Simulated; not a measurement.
**BP: a single-point run**

The task is a single-point run on BP. The structure is shown as the input types it.

Method: DFT, PBE, all-electron LAPW, scalar-relativistic.

## Step 1: Starting point

It takes space group F-43m (No. 216, cubic). Conventional cell: a = 4.538 Å, b = 4.538 Å, c = 4.538 Å, α = 90.00°, β = 90.00°, γ = 90.00°. Around B (site symmetry -43m) lie 4 P at 1.97 Å. P (site symmetry -43m) is surrounded by 4 B at 1.97 Å.

As a file:

```
B P
1.0
     0.00000    2.26900    2.26900
     2.26900    0.00000    2.26900
     2.26900    2.26900    0.00000
B P
1 1
Direct
  0.00000 0.00000 0.00000
  0.75000 0.75000 0.75000
```

## Step 2: The run

input.yaml

```yaml
crystal:
  lattice:
    - [0.0, 2.269, 2.269]
    - [2.269, 0.0, 2.269]
    - [2.269, 2.269, 0.0]
  atoms:
    - { symbol: B, position: [0.0, 0.0, 0.0] }
    - { symbol: P, position: [0.75, 0.75, 0.75] }
kpoints:
  mp_grid: { grid: [15, 15, 15] }
scf:
  occupations: { method: fermi_dirac, width: 0.05 }
hamiltonian:
  xc: pbe
  pseudopotentials:
    kind: all_electron
    lapw: { basis_error: 0.001, muffin_tin_radii: { B: 0.59, P: 0.59 } }
output:
  forces: true
  stress: true
  eigenvalues: true
```

What it wrote:

```text
LAPW: plane waves up to 18.016 Å⁻¹, error target 1.0e-3 eV per atom; small_component_spin mean_spin; B in spheres of 0.590 Å, 5 of its electrons in bands, Dirac shells []; P in spheres of 0.590 Å, 13 of its electrons in bands, Dirac shells []
Engine: dft
Pseudopotentials: kind: all_electron
Pseudopotential: B, LAPW, valence charge 5, Koelling and Harmon's equation, gaussian nucleus
Pseudopotential: P, LAPW, valence charge 13, Koelling and Harmon's equation, gaussian nucleus
Functional definition: PBE
  parameter kappa = 0.804
  parameter beta = 0.06672455060314922
  exchange = pbe_x(kappa = kappa, mu = beta*pi^2/3)
  correlation = pbe_c(beta = beta)
Error: memory limit exceeded: the `scf loop` phase needs 3.12 GiB against the run's memory maximum of 2.00 GiB; largest carriers: full-potential basis 2.62 GiB, unmodelled-tail allowance 0.28 GiB, full-potential band sums 0.06 GiB, wavefunctions 0.06 GiB, density mixer 0.03 GiB; a smaller basis.ecutwfc or, where none is typed, a larger hamiltonian.pseudopotentials.lapw.basis_error lowers the `full-potential` rows, and so do fewer k-points and bands; a spill directory would not be enough: with 120 of 120 wavefunction blocks spilled the largest phase would still need 3.07 GiB
with nothing else changed it takes a maximum of at least 3.13 GiB, with nothing to spare, and 3.44 GiB leaves up to a tenth: --max-ram 3.44GiB where that set the maximum, else more of the term that did, and with no share typed, where 3.44 GiB is over 0.88 of the host's memory or its container's limit, a share of 0.88 or more that holds the maximum too (--max-ram-frac F), where one does; The budget is ten elevenths of this run's memory maximum, which was set by `override`, `--max-ram`. Only more of that lifts it, as far as the next of its terms, where there is one: `probe`, the memory found free on the host or within its container's limit (plus what this process already holds); `hard-limit-fraction`, `--max-ram-frac`'s share of the host's memory or its container's limit, at most the whole. Or run on fewer --threads (every phase holds memory for each worker), or reduce the deck (k-points, bands, cutoff, basis.xc_grid; a resume cannot: its deck is fixed); --dry-run prints the memory plan (there is none under scf.eigensolver.kind: dense, nor of a phonons: deck that is refused for the q-mesh of its integrals; under relax.cell it leaves out what runs after the relaxation; the manual's page Python interface lists what else it leaves out, under The engine at run.memory_plan())
```

Run time: 0.6 s. Hardware: 1 thread, shared host.

## Step 3: Reading the log

The run ended at the input check. The line that matters: «memory limit exceeded: the `scf loop` phase needs 3.12 GiB against the run's memory maximum of 2.00 GiB; largest carriers: full-potential basis 2.62 GiB, unmodelled-tail allowance 0.28 GiB, full-potential band sums 0.06 GiB ...»

The job doesn't fit into the memory allowed. It asks for 3.12 GiB, and 2.00 GiB are there.

Fix: raise the memory limit.

## Step 4: Results

| quantity | value |
| --- | --- |
| ending | refused |
| cause | not enough memory |

In words: Nothing from this run should be quoted.
